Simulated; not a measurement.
Crystal: SrGeO3.

```xyz
5
Lattice="3.8568 0.0000 0.0000 0.0000 3.8568 0.0000 0.0000 0.0000 3.8568" Properties=species:S:1:pos:R:3 pbc="T T T"
Sr    0.0000    0.0000    0.0000
Ge    1.9284    1.9284    1.9284
O     0.0000    1.9284    1.9284
O     1.9284    0.0000    1.9284
O     1.9284    1.9284    0.0000
```

The cell comes from a database or a generator and needn't be the stable form of this composition.

Below is the output of the program for this cell. Logs are shortened: lines on timing, memory, paths and dates and some standing lists are left out, and cuts for length are marked.

```text
Warning: RAYON_NUM_THREADS=2 ignored (pool sized by the plan → 2); use --threads N
Engine: dft, aarch64-unknown-linux-gnu
Pseudopotentials: kind: paw
Pseudopotential: Sr, paw, valence charge 10, recommended cutoff 420 eV (normal), Sr.paw
Pseudopotential: Ge, paw, valence charge 14, recommended cutoff 420 eV (normal), Ge.paw
Pseudopotential: O, paw, valence charge 6, recommended cutoff 420 eV (normal), O.paw
Functional definition: PBE
  parameter kappa = 0.804
  parameter beta = 0.06672455060314922
  exchange = pbe_x(kappa = kappa, mu = beta*pi^2/3)
  correlation = pbe_c(beta = beta)
Crystal: 5 atoms, lattice volume = 57.370 Å³
Basis set: ecut = 420 eV, 1141 PW (Γ), exchange–correlation on 54×54×54 points (8 copies of the dense FFT grid, shifted against one another)
Bands: 26, of which v1, the nominal top of the filled ones, is band 21 counted from 1 (20 counted from 0)
Symmetry: 48 space group operations
Space group: Pm-3m (ITA 221), of the structure as read, at distance tolerance 3.9e-5 Å
k-points: 20 of 343
Non-local potential: Sr, projectors of the file, l = 0: 3, l = 1: 2, l = 2: 2
Non-local potential: Ge, projectors of the file, l = 0: 2, l = 1: 2, l = 2: 3, l = 3: 1
Non-local potential: O, projectors of the file, l = 0: 2, l = 1: 2, l = 2: 1
PAW form: soft (Blöchl's): semilocal exchange-correlation on the pseudo side does not see the compensation charge
PAW one-centre angular grid: Sr, 110 points (default); XC on 64 Gauss nodes
PAW one-centre angular grid: Ge, 590 points (default); XC on 64 Gauss nodes
PAW one-centre angular grid: O, 110 points (default); XC on 64 Gauss nodes
Initial density: superposition of atomic densities (neutral atoms: chi_scale 0, normalization atom), corrected by the library's trained network
Initial wavefunctions: pseudopotential atomic-orbital guess
Functional: x = pbe(κ = 0.804, μ = 0.2195149727645171), c = pbe(β = 0.06672455060314922)
SCF iter   1: F=—  HF=-9544.896457 eV  |F-HF|=—  |Δ(HF+E_count)|=         —  Δρ=2.27e-3  dr2=1.60e-3  ethr=1.77e-3  ⟨swp⟩=7.2  Hψ=2715  notcnv=0
preconditioner: auto → Resta (q_TF=auto, 2.590 Å⁻¹)  ε∞=3.5  [insulator: Δε(μ)=0.930 eV  Ē_g=19.552 eV  σ=0.020 eV  W_gap=0.88  n_scr=18 (ndim 8)  ℏωp=31.0 eV  f_vac=0.000  D(μ)=0.68/eV (n_scr^D=0)  ε∞_Penn≈3.5]
SCF iter   2: F=—  HF=-9544.899297 eV  |F-HF|=—  |Δ(HF+E_count)|=   2.84e-3  Δρ=1.39e-3  dr2=8.41e-4  ethr=3.81e-6  ⟨swp⟩=3.0  Hψ=1243  notcnv=0  defer=14
SCF iter   3: F=—  HF=-9544.899165 eV  |F-HF|=—  |Δ(HF+E_count)|=   1.32e-4  Δρ=6.69e-4  dr2=1.70e-4  ethr=2.00e-6  ⟨swp⟩=2.0  Hψ=666  notcnv=0  defer=14
SCF iter   4: F=—  HF=-9544.899211 eV  |F-HF|=—  |Δ(HF+E_count)|=   4.63e-5  Δρ=1.81e-4  dr2=7.68e-6  ethr=4.05e-7  ⟨swp⟩=2.8  Hψ=969  notcnv=0  defer=14
SCF iter   5: F=—  HF=-9544.899172 eV  |F-HF|=—  |Δ(HF+E_count)|=   3.89e-5  Δρ=6.72e-5  dr2=2.36e-6  ethr=1.83e-8  ⟨swp⟩=2.1  Hψ=884  notcnv=0  defer=14
SCF iter   6: F=—  HF=-9544.899171 eV  |F-HF|=—  |Δ(HF+E_count)|=   7.36e-7  Δρ=3.31e-5  dr2=7.68e-7  ethr=5.63e-9  ⟨swp⟩=2.0  Hψ=788  notcnv=0  defer=14
SCF iter   7: F=-9544.899171 eV  HF=-9544.899171 eV  |F-HF|=4.92e-8  |Δ(HF+E_count)|=   1.79e-7  Δρ=8.95e-6  dr2=7.05e-8  ethr=2.38e-10  ⟨swp⟩=7.0  Hψ=2591  notcnv=0
SCF 1 converged in 7 iterations: F = -9544.899171 eV  dr2 = 7.05e-8
  greatest PAW one-centre occupation: 0.999 electrons in one spin orbital (limit 2), on the Ge atom at site 1 (counted from 0), in its partial waves of l = 2
SCF converged after 7 iterations
Free energy (F): -9544.899171 eV
Harris-Foulkes:  -9544.899171 eV  (|F-HF|=4.92e-8)
Internal energy: -9544.899035 eV  (E = F + TS)
E sigma→0 (E₀):  -9544.899103 eV
Entropy (-TS):   -0.000136 eV (-0.027 meV/atom)
Fermi energy:    10.158162 eV
--- Per-component energies (eV) ---
  E_band       = -122.669545
  E_kinetic    = 888.297087
  E_local      = -3724.010789  (includes V_loc(G=0)·N_el)
  E_nonlocal   = 771.384565
  E_hartree    = 1463.468283
  E_xc         = -471.920468
  E_vxc        = -512.006823  (∫ρ·V_xc dr)
  E_paw        = -5196.497614  (= ΣΔE_a)
  E_vpaw       = -473.268186  (= ΣTr[D̂ρ^β])
  E_aug_tail   = 0.008005  (compensation charges beyond the density's cutoff)
  E_ewald      = -3275.628104
  E_smearing   = -0.000136  (= −TS)
  E_closure    = 0.000000  (closes the sum)
  Σ components = -9544.899171   (vs F -9544.899171, Δ=0.00e0)
--- Forces (eV/Å), atoms counted from 1 ---
  atom   1  Sr    -0.00000000    -0.00000000     0.00000000
  atom   2  Ge     0.00000000    -0.00000000    -0.00000000
  atom   3  O      0.00000000    -0.00000000     0.00000000
  atom   4  O      0.00000000    -0.00000000     0.00000000
  atom   5  O      0.00000000    -0.00000000     0.00000000
  max |Σ_I F_I| component: 7.67e-29 eV/Å
--- Stress (GPa, compression-positive) ---
       -0.236071      -0.000000       0.000000
       -0.000000      -0.236071       0.000000
        0.000000       0.000000      -0.236071
  P = ⅓ Tr σ = -0.2361 GPa (-2.361 kbar)
--- Band table (eV; the first three rows and the last of 20) ---
  k-point 0: bands = ["-22.2165", "-14.2379", "-14.2379", "-13.9924", "-13.9924", "-13.9924", "-8.8863", "-5.7431", "-5.7431", "-4.2509", "-4.2509", "-4.2509", "4.2559", "4.2559", "4.2559", "8.9824", "8.9824", "8.9824", "9.4543", "9.4543", "9.4543", "10.0071", "15.8341", "15.8341", "17.2374", "17.8874"]
  k-point 1: bands = ["-22.2109", "-14.2377", "-14.2231", "-13.9936", "-13.9936", "-13.9923", "-8.8394", "-6.0269", "-5.7349", "-4.2341", "-4.2341", "-4.0987", "4.1966", "4.2727", "4.2727", "8.7294", "8.8045", "8.8776", "8.8776", "9.3649", "9.3649", "11.0580", "16.1748", "16.2018", "17.6920", "17.9925"]
  k-point 2: bands = ["-22.1982", "-14.2373", "-14.1899", "-13.9964", "-13.9964", "-13.9922", "-8.7060", "-6.5681", "-5.7164", "-4.1959", "-4.1959", "-3.8890", "4.1423", "4.3072", "4.3072", "7.9404", "8.4462", "8.6853", "8.6853", "9.1458", "9.1458", "12.7312", "17.0259", "17.0360", "18.2598", "18.9050"]
  k-point 19: bands = ["-22.1422", "-14.1155", "-14.1155", "-14.0054", "-14.0054", "-14.0051", "-7.2157", "-6.9745", "-6.9745", "-4.4685", "-4.4685", "-4.3859", "-0.4441", "7.1574", "7.2946", "7.2946", "8.3532", "8.3532", "10.0345", "10.0345", "10.1419", "16.1031", "16.5151", "16.5151", "18.8661", "20.1312"]
```

Problem. Write the input and the command behind it.

Solution. Single point with PBE, no spin polarisation. The files as run (others can give the same):

input.yaml
```yaml
crystal:
  lattice:
    - [3.85681, 0.0, 0.0]
    - [0.0, 3.85681, 0.0]
    - [0.0, 0.0, 3.85681]
  atoms:
    - { symbol: Sr, position: [0.0, 0.0, 0.0] }
    - { symbol: Ge, position: [0.5, 0.5, 0.5] }
    - { symbol: O, position: [0.0, 0.5, 0.5] }
    - { symbol: O, position: [0.5, 0.0, 0.5] }
    - { symbol: O, position: [0.5, 0.5, 0.0] }
hamiltonian:
  xc: pbe
  pseudopotentials: { kind: paw }
kpoints:
  mp_grid: { grid: [7, 7, 7] }
scf:
  occupations: { method: gaussian, width: 0.02 }
output:
  forces: true
  stress: true
  eigenvalues: true
```

Potentials or basis: built-in PAW.
The run is started by
```sh
$ dft run input.yaml --threads 2 --pin off --max-ram 5632MiB --backend cpu --events-out ev --progress --plain --runs-dir out
```

Caveat: the pressure holds a Pulay correction of +0.6 GPa for the finite cutoff.

The PBE single point behind this (5 atoms in its input) took 0.98 s of wall time on 2 threads of Arm Neoverse V2, with a peak memory of 0.32 GiB. The host was shared, so the time is rough. The program was a development build.
